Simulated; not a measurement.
## A series in volume ratio on LaSi2Ru3

All results are calculated. Plane-wave density functional theory, PAW datasets, Gaussian smearing 0.05 eV: equation of state, the given cell scaled in volume with shape and atoms relaxed at each volume.

The cell before it is scaled or strained (space group P6/mmm, No. 191):
```
cell vectors (Å)
   5.9452     0.0000     0.0000
  -2.9726     5.1487     0.0000
   0.0000     0.0000     6.5395
atoms (fractions of the cell vectors)
La  0.00000  0.00000  0.00000
La  0.00000  0.00000  0.50000
Si  0.33330  0.66670  0.00000
Si  0.66670  0.33330  0.50000
Si  0.66670  0.33330  0.00000
Si  0.33330  0.66670  0.50000
Ru  0.50000  0.00000  0.25000
Ru  0.50000  0.50000  0.75000
Ru  0.00000  0.50000  0.25000
Ru  0.50000  0.00000  0.75000
Ru  0.50000  0.50000  0.25000
Ru  0.00000  0.50000  0.75000
```

Settings of every row: paw set soft_2; functional r2SCAN; spin treatment none; moment partition spheres; spin axis none; wave cutoff 500 eV; k mesh 6x6x4; symmetry use detected.

Atom hubbard u: 0 on all atoms.

| row | volume ratio | V (Å³/atom) | pressure (GPa) | energy above given cell (meV per atom) |
| --- | --- | --- | --- | --- |
| 1 | 0.96 | 16.014 | 8.068 | 16.29 |
| 2 | 0.98 | 16.347 | 3.82 | 3.94 |
| 3 | 1 | 16.681 | 0 | 0 |
| 4 | 1.02 | 17.015 | ? | ? |
| 5 | 1.04 | 17.348 | -6.524 | 14.01 |
| 6 | 1.07 | 17.849 | -10.561 | 40.82 |

Question: what pressure and energy above given cell should row 4 give?

Worked fit of pressure. Take u = (V_r/V)^(2/3) − 1 with V_r = 16.681 Å³ an atom, which is twice the finite (Eulerian) strain; such expansions in the strain, on which the Birch-Murnaghan equation of state is built, carry the rest volume and the bulk modulus. The shown rows have u = 0.02758, 0.01358, 0, -0.0258, -0.04412. Least squares give pressure = −0.003 + 272.021 × u + 742.48 × u² GPa; a straight line predicts inner rows, each left out in turn, worse (root mean square 0.43 against 0.0083 GPa). The rows lie off it by 0.004, -0.008, 0.003, 0.003, -0.002 (root mean square 0.0045 GPa). The pressure vanishes at u = 0.0000, or V = 16.68 Å³ an atom, and there the bulk modulus with shape and atoms relaxed is B = −V dP/dV = (2/3)(1 + u) dP/du = 181 GPa. The withheld row has u = -0.01313, so the fit gives −0.003 + 272.021 × (-0.01313) + 742.48 × (-0.01313)² = -3.447 GPa.

The calculation gave -3.441 GPa. The fit lies 0.006 GPa (0.032 % of the column's range) below it; its largest miss of a shown row is 0.008 GPa.

Worked fit of energy above given cell. Take u = (V_r/V)^(2/3) − 1 with V_r = 16.681 Å³ an atom, which is twice the finite (Eulerian) strain; such expansions in the strain, on which the Birch-Murnaghan equation of state is built, carry the rest volume and the bulk modulus. The shown rows have u = 0.02758, 0.01358, 0, -0.0258, -0.04412. Least squares give energy above given cell = 0.027 + 5.88 × u + 21109.9 × u² meV per atom; a straight line predicts inner rows, each left out in turn, worse (root mean square 12 against 0.11 meV per atom). The rows lie off it by 0.04, -0.06, -0.03, 0.08, -0.04 (root mean square 0.053 meV per atom). Its lowest point lies at u = -0.0001, or V = 16.68 Å³ an atom, and the curvature there gives the bulk modulus with shape and atoms relaxed, B = (4/9)(1 + u)² E″(u)/V = 180 GPa. The withheld row has u = -0.01313, so the fit gives 0.027 + 5.88 × (-0.01313) + 21109.9 × (-0.01313)² = 3.59 meV per atom.

The calculation gave 3.62 meV per atom. The fit lies 0.03 meV per atom (0.073 % of the column's range) below it; its largest miss of a shown row is 0.08 meV per atom.

Wall time of the runs with 12 atoms in the input, where recorded: r2SCAN fixed-volume relaxation (5 runs), 27 to 42 s each; r2SCAN single point, 44 s. They ran on 4 threads of Intel Xeon 6975P-C (Granite Rapids). Launch command: `dft run input.yaml --threads 4 --pin off --max-ram 8192MiB --backend cpu --events-out ev --progress --plain --runs-dir out`. Each time covers all that its run computed. The hosts were shared, so the times are rough. The program was a development build.
